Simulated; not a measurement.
**GaAs: stress in a strained cell**

GaAs is deformed so: equal xy, yz and zx engineering shear strains of -2 %. What stress and forces result, by LAPW, PAW and all-electron datasets made for the crystal?

Method: DFT LDA, scalar-relativistic.

**1. The structure to begin with**

The structure is cubic, space group F-43m (No. 216). Conventional cell: a = 5.654 Å, b = 5.654 Å, c = 5.654 Å, α = 90.00°, β = 90.00°, γ = 90.00°. Ga (site symmetry -43m) is surrounded by 4 As at 2.45 Å. As (site symmetry -43m) has 4 Ga at 2.45 Å as nearest neighbours.

Coordinates:

```
Ga As
1.0
     0.00000    2.82685    2.82685
     2.82685    0.00000    2.82685
     2.82685    2.82685    0.00000
Ga As
1 1
Direct
  0.00000 0.00000 0.00000
  0.75000 0.75000 0.75000
```

Atoms are numbered in the order of the input: Ga1, As2.

**2. After the deformation**

Space group F-43m before, R3m after.

**3. LAPW, all electrons**

File input.yaml:

```yaml
crystal:
  lattice:
    - [-0.056537, 2.7985815, 2.7985815]
    - [2.7985815, -0.056537, 2.7985815]
    - [2.7985815, 2.7985815, -0.056537]
  atoms:
    - { symbol: Ga, position: [0.0, 0.0, 0.0] }
    - { symbol: As, position: [0.75, 0.75, 0.75] }
kpoints:
  mp_grid: { grid: [10, 10, 10] }
  band_path:
    path:
      - [0.0, 0.0, 0.0]
      - [0.5, 0.5, 0.5]
      - [0.2551801333, 0.5, 0.7448198667]
      - [-0.2551801333, 0.2551801333, 0.5]
      - [0.0, 0.0, 0.5]
      - [0.0, 0.0, 0.0]
      - [-0.3775900666, 0.0, 0.3775900666]
      - [0.0, 0.3775900666, 0.6224099334]
      - [0.0, 0.5, 0.5]
    npoints: 5
scf:
  occupations: { method: fermi_dirac, width: 0.08 }
hamiltonian:
  xc: lda
  pseudopotentials: { kind: all_electron, lapw: { basis_error: 0.001 } }
output:
  forces: true
  stress: true
  eigenvalues: true
```

The run is started by

```console
dft run input.yaml --threads 1 --pin off --max-ram 3072MiB --backend cpu --events-out ev --progress --plain --runs-dir out
```

Log (excerpt; [...] marks lines left out):

```text
LAPW: plane waves up to 9.349 Å⁻¹, error target 1.0e-3 eV per atom; small_component_spin mean_spin; Ga in spheres of 1.208 Å, 21 of its electrons in bands, Dirac shells []; As in spheres of 1.191 Å, 23 of its electrons in bands, Dirac shells []
[...]
Pseudopotentials: kind: all_electron
Pseudopotential: Ga, LAPW, valence charge 21, Koelling and Harmon's equation, gaussian nucleus
Pseudopotential: As, LAPW, valence charge 23, Koelling and Harmon's equation, gaussian nucleus
Functional definition: SPW92
[...]
Crystal: 2 atoms, lattice volume = 45.166 Å³
Basis set: ecut = 332.99939934655345 eV, 615 PW (Γ), exchange–correlation at level 2
Bands: 27, of which v1, the nominal top of the filled ones, is band 22 counted from 1 (21 counted from 0)
Symmetry: 6 space group operations
Space group: R3m (ITA 160), of the structure as read, at distance tolerance 3.6e-5 Å
k-points: 116 of 1000 (time reversal used)
[...]
SCF iter   1: F=—  HF=-114266.337596 eV  |F-HF|=—  |Δ(HF+E_count)|=         —  Δρ=3.05e-2  dr2=5.57e-1  ethr=1.26e-3  ⟨swp⟩=2.0  Hψ=19268  notcnv=0
[...]
the basis was enlarged: its passes take 30.4 KiB over the memory plan, 1 of 1 planned eigensolver slots
[...]
SCF iter   7: F=-114266.122437 eV  HF=-114266.122437 eV  |F-HF|=1.44e-9  |Δ(HF+E_count)|=   5.96e-7  Δρ=7.90e-6  dr2=1.95e-8  ethr=1.90e-9  ⟨swp⟩=2.2  Hψ=8727  notcnv=0
[...]
NSCF: frozen V_eff on 41 k-points
SCF converged after 7 iterations
Free energy (F): -114266.122437 eV
[...]
E sigma→0 (E₀):  -114266.122233 eV
Entropy (-TS):   -0.000408 eV (-0.204 meV/atom)
Fermi energy:    9.284317 eV
[...]
--- Forces (eV/Å), atoms counted from 1 ---
  atom   1  Ga     0.15115288     0.15115288     0.15115288
  atom   2  As    -0.15115428    -0.15115428    -0.15115428
[...]
--- Stress (GPa, compression-positive) ---
       -1.704566       1.534189       1.534189
        1.534189      -1.704566       1.534189
        1.534189       1.534189      -1.704566
  P = ⅓ Tr σ = -1.7046 GPa (-17.046 kbar)
--- Band table (eV; the first three rows and the last of 116) ---
[...]
```

Wall time 42 s (1 thread of Intel Xeon Platinum 8488C (Sapphire Rapids), shared host); peak memory 0.53 GiB.

This run gives: pressure -1.70 GPa; gap 0.26 eV, direct at Γ; largest force 0.262 eV/Å.

**4. Frozen-core PAW**

File input.yaml:

```yaml
crystal:
  lattice:
    - [-0.056537, 2.7985815, 2.7985815]
    - [2.7985815, -0.056537, 2.7985815]
    - [2.7985815, 2.7985815, -0.056537]
  atoms:
    - { symbol: Ga, position: [0.0, 0.0, 0.0] }
    - { symbol: As, position: [0.75, 0.75, 0.75] }
kpoints:
  mp_grid: { grid: [10, 10, 10] }
scf:
  occupations: { method: fermi_dirac, width: 0.08 }
hamiltonian:
  xc: lda
  pseudopotentials: { kind: paw }
output:
  forces: true
  stress: true
  eigenvalues: true
  efg: { contact_densities: true }
```

The run is started by

```console
dft run input.yaml --threads 1 --pin off --max-ram 3072MiB --backend cpu --events-out ev --progress --plain --runs-dir out
```

Log (excerpt; [...] marks lines left out):

```text
[...]
Pseudopotentials: kind: paw
Pseudopotential: Ga, paw, valence charge 13, recommended cutoff 420 eV (normal)
Pseudopotential: As, paw, valence charge 15, recommended cutoff 420 eV (normal)
Functional definition: SPW92
[...]
Crystal: 2 atoms, lattice volume = 45.166 Å³
Basis set: ecut = 420 eV, 887 PW (Γ)
Bands: 18, of which v1, the nominal top of the filled ones, is band 14 counted from 1 (13 counted from 0)
Symmetry: 6 space group operations
Space group: R3m (ITA 160), of the structure as read, at distance tolerance 3.6e-5 Å
k-points: 116 of 1000 (time reversal used)
[...]
SCF iter   1: F=—  HF=-8481.279951 eV  |F-HF|=—  |Δ(HF+E_count)|=         —  Δρ=5.18e-3  dr2=8.08e-3  ethr=1.77e-3  ⟨swp⟩=5.4  Hψ=9970  notcnv=0
[...]
  atom   1  Ga     0.15100224     0.15100224     0.15100224
  atom   2  As    -0.15100138    -0.15100138    -0.15100138
[...]
--- Stress (GPa, compression-positive) ---
       -1.734800       1.535459       1.535459
        1.535459      -1.734800       1.535459
        1.535459       1.535459      -1.734800
  P = ⅓ Tr σ = -1.7348 GPa (-17.348 kbar)
--- PAW observables at the nuclei: V_zz in 10²¹ V/m², potentials from the cell's mean, atoms counted from 1 ---
  atom   1  Ga V_zz =    -1.709929   η = 0.0000   by run symmetry: allowed
            electrostatic potential = -4130.674969 V   contact ρ = 186470.712004 e/Å³
  atom   2  As V_zz =    -1.709400   η = 0.0000   by run symmetry: allowed
            electrostatic potential = -4514.389393 V   contact ρ = 234348.939391 e/Å³
--- Band table (eV; the first three rows and the last of 116) ---
  k-point 0: bands = ["-27.4211", "-27.4211", "-27.4209", "-27.4108", "-27.4108", "-7.0324", "-7.0246", "-7.0246", "-6.9485", "-6.9485", "-4.9138", "7.8480", "7.8480", "7.8974", "8.1619", "11.4224", "11.4224", "11.8776"]
[...]
```

Wall time 6.3 s (1 thread of Intel Xeon Platinum 8488C (Sapphire Rapids), shared host); peak memory 0.47 GiB.

Read from it: pressure -1.73 GPa; gap on the k mesh 0.26 eV; largest force 0.262 eV/Å; Vzz Ga1 -1.71 (η = 0.00), As2 -1.71 (η = 0.00) (10²¹ V/m²).

**5. All-electron PAW on datasets made for the crystal**

input.yaml, as its differences from that of step 4:

```diff
@@ -14,3 +14,3 @@
   xc: lda
-  pseudopotentials: { kind: paw }
+  pseudopotentials: { kind: all_electron, datasets: crystal }
 output:
```

The run is started by

```console
dft run input.yaml --threads 1 --pin off --max-ram 3072MiB --backend cpu --events-out ev --progress --plain --runs-dir out
```

Log (excerpt; [...] marks lines left out):

```text
[...]
Pseudopotentials: kind: all_electron
Pseudopotential: Ga, paw, valence charge 13, recommended cutoff 220 eV (normal), Koelling and Harmon's equation, gaussian nucleus
Pseudopotential: As, paw, valence charge 15, recommended cutoff 220 eV (normal), Koelling and Harmon's equation, gaussian nucleus
Functional definition: SPW92
[...]
Crystal: 2 atoms, lattice volume = 45.166 Å³
Basis set: ecut = 220 eV, 331 PW (Γ)
Bands: 13, of which v1, the nominal top of the filled ones, is band 9 counted from 1 (8 counted from 0)
Symmetry: 6 space group operations
Space group: R3m (ITA 160), of the structure as read, at distance tolerance 3.6e-5 Å
k-points: 116 of 1000 (time reversal used)
[...]
SCF iter   1: F=—  HF=-114266.339938 eV  |F-HF|=—  |Δ(HF+E_count)|=         —  Δρ=3.45e-2  dr2=6.38e-1  ethr=3.40e-3  ⟨swp⟩=3.6  Hψ=8804  notcnv=0
[...]
  atom   1  Ga     0.15127857     0.15127857     0.15127857
  atom   2  As    -0.15127675    -0.15127675    -0.15127675
[...]
--- Stress (GPa, compression-positive) ---
       -1.707467       1.534603       1.534603
        1.534603      -1.707467       1.534603
        1.534603       1.534603      -1.707467
  P = ⅓ Tr σ = -1.7075 GPa (-17.075 kbar)
  It holds what live shells' own plane waves past their cutoff add
--- PAW observables at the nuclei: V_zz in 10²¹ V/m², potentials from the cell's mean, atoms counted from 1 ---
  atom   1  Ga V_zz =    -1.700010   η = 0.0000   by run symmetry: allowed
            electrostatic potential = -4127.232717 V   contact ρ = 186537.276458 e/Å³
  atom   2  As V_zz =    -1.707370   η = 0.0000   by run symmetry: allowed
            electrostatic potential = -4510.865129 V   contact ρ = 234416.137722 e/Å³
--- Band table (eV; the first three rows and the last of 116) ---
  k-point 0: bands = ["-5.8386", "-5.8306", "-5.8306", "-5.7544", "-5.7544", "-3.7380", "9.0259", "9.0259", "9.0747", "9.3378", "12.6004"]
[...]
```

Wall time 15 s (1 thread of Intel Xeon Platinum 8488C (Sapphire Rapids), shared host); peak memory 0.64 GiB.

In short: pressure -1.71 GPa; gap on the k mesh 0.26 eV; largest force 0.262 eV/Å; Vzz Ga1 -1.70 (η = 0.00), As2 -1.71 (η = 0.00) (10²¹ V/m²).

**6. Stress and forces compared**

Stress (GPa, compression positive):

```csv
method,xx,yy,zz,yz,xz,xy
LAPW,-1.70,-1.70,-1.70,1.53,1.53,1.53
PAW,-1.73,-1.73,-1.73,1.54,1.54,1.54
crystal datasets,-1.71,-1.71,-1.71,1.53,1.53,1.53
```

Forces (eV/Å):

```csv
atom,LAPW x,LAPW y,LAPW z,PAW x,PAW y,PAW z,crystal datasets x,crystal datasets y,crystal datasets z
Ga1,0.151,0.151,0.151,0.151,0.151,0.151,0.151,0.151,0.151
As2,-0.151,-0.151,-0.151,-0.151,-0.151,-0.151,-0.151,-0.151,-0.151
```

| method | pressure (GPa) | gap on the k mesh (eV) | largest force (eV/Å) | Vzz Ga1 (10²¹ V/m²) | Vzz As2 (10²¹ V/m²) | SCF cycles, all passes |
| --- | --- | --- | --- | --- | --- | --- |
| LAPW | -1.70 | 0.26 | 0.262 | – | – | 7 |
| PAW | -1.73 | 0.26 | 0.262 | -1.71 | -1.71 | 6 |
| crystal datasets | -1.71 | 0.26 | 0.262 | -1.70 | -1.71 | 9 |

**7. What came out**

| quantity | value |
| --- | --- |
| pressure | LAPW -1.70, PAW -1.73, crystal datasets -1.71 GPa |
| largest shear or deviatoric stress (LAPW) | 1.53 GPa |

In words: The largest part of the stress beyond the pressure is 1.53 GPa in size; the atoms are carried along and not relaxed. No run of the undeformed cell stands beside it, so the pressure holds what the given cell had before the change. PAW: stress within 0.03 GPa of LAPW, forces within 1 meV/Å. Crystal datasets: stress within 0.01 GPa of LAPW, forces within 1 meV/Å.
